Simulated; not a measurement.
# Sr4Yb3EuTe8: the cost of one run

Program: an electronic-structure code. Level of theory: DFT PBE+U (U_eff = 6 eV on Eu 4f, 6 eV on Yb 4f), scalar-relativistic, plane waves, PAW. These are calculated values, not measurements.

1 further run of the same task is left out (set aside as unsound or not needed). Runs told in other sessions of the task aren't counted.

### Step 1. Starting point

The cell holds 16 atoms (EuSr4Te8Yb3): a = 9.316 Å, b = 9.316 Å, c = 9.316 Å, α = 60.02°, β = 60.02°, γ = 60.02°.

Structure file:

```
Yb Eu Sr Te
1.0
    -4.65888   -2.68980    7.60521
     4.65888   -2.68980    7.60521
     0.00000    5.37961    7.60521
Yb Eu Sr Te
3 1 4 8
Direct
  0.49763 0.50456 0.99769
  0.99884 0.00201 0.00057
  0.00251 0.50520 0.49400
  0.50113 0.99807 0.50338
  0.49910 0.49948 0.50050
  0.00453 0.00029 0.49605
  0.99820 0.50142 0.00065
  0.50325 0.00346 0.99630
  0.74996 0.75356 0.74828
  0.24662 0.24963 0.74726
  0.25041 0.74533 0.24874
  0.75282 0.24492 0.25109
  0.25126 0.25566 0.24685
  0.75193 0.75191 0.25030
  0.75420 0.24323 0.74984
  0.25430 0.74870 0.74920
```

The host was relaxed before at PBE+U (U_eff = 6 eV on Eu 4f): a = 4.723 Å, b = 4.723 Å, c = 23.124 Å, α = 90.00°, β = 90.00°, γ = 120.00° (conventional cell), 37.233 Å³/atom.

Earlier runs gave the end members, each relaxed in this structure and run in this supercell:

| all sites taken by | free energy (eV) | volume (Å³/atom) | gap on the mesh (eV) |
| --- | --- | --- | --- |
| Eu | -105109.401 | 37.233 | 1.25 |
| Yb | -125222.099 | 35.250 | 1.41 |

### Step 2. 1 Eu, 3 Yb, cell and atoms relaxed

input.yaml reads:

```yaml
crystal:
  lattice:
    - [-4.6588758153, -2.6898032078, 7.6052087455]
    - [4.6588758153, -2.6898032078, 7.6052087455]
    - [0.0, 5.3796064105, 7.6052087472]
  atoms:
    - { symbol: Yb, position: [0.4976298789, 0.5045570342, -0.0023121317] }
    - { symbol: Yb, position: [-0.0011584851, 0.0020093194, 0.0005717953] }
    - { symbol: Yb, position: [0.0025099716, 0.5052008454, 0.4939964977] }
    - { symbol: Eu, position: [0.5011284735, -0.0019302346, 0.5033763486], spin: 7.0 }
    - { symbol: Sr, position: [0.4990998385, 0.4994837214, 0.5005047028] }
    - { symbol: Sr, position: [0.0045337642, 0.000288431, 0.4960481019] }
    - { symbol: Sr, position: [-0.0018006207, 0.5014243139, 0.0006491085] }
    - { symbol: Sr, position: [0.5032492544, 0.0034561558, -0.0036992966] }
    - { symbol: Te, position: [0.7499566931, 0.7535615009, 0.7482818252] }
    - { symbol: Te, position: [0.2466206825, 0.2496307521, 0.7472610642] }
    - { symbol: Te, position: [0.2504101054, 0.7453251748, 0.248741293] }
    - { symbol: Te, position: [0.7528237318, 0.2449181537, 0.2510899443] }
    - { symbol: Te, position: [0.2512644193, 0.255655169, 0.2468464812] }
    - { symbol: Te, position: [0.7519285739, 0.7519149803, 0.2503047412] }
    - { symbol: Te, position: [0.7542003331, 0.2432325322, 0.7498393795] }
    - { symbol: Te, position: [0.2543044994, 0.7486951584, 0.7491980062] }
basis:
  ecutwfc: 420
kpoints:
  mp_grid: { grid: [3, 3, 3] }
hamiltonian:
  xc: pbe
  hubbard:
    sites:
      - { species: Eu, l: f, u_eff: 6.0 }
      - { species: Yb, l: f, u_eff: 6.0 }
scf:
  occupations: { method: gaussian, width: 0.02 }
  lower_state_search: "off"
output:
  forces: true
  stress: true
  eigenvalues: true
  populations: true
  hubbard: { sites: [{ species: Eu, l: f }, { species: Yb, l: f }] }
  write_density: true
  write_potential: true
  elf: true
  volumetric_format: npy
magnetization:
  spin_polarized: true
relax:
  adjacent_minimum: "off"
  f_tol: 0.03
  max_steps: 45
  cell: { stress_tol: 0.2 }
```

Command:

```sh
$ dft run input.yaml --threads 8 --pin off --max-ram 14336MiB --backend cpu --events-out ev --progress --plain --runs-dir out
```

Q: Estimate wall time and peak memory on 8 threads of Arm Neoverse V2, shared host.

About 6.5 min, with a peak of 4.9 GiB.
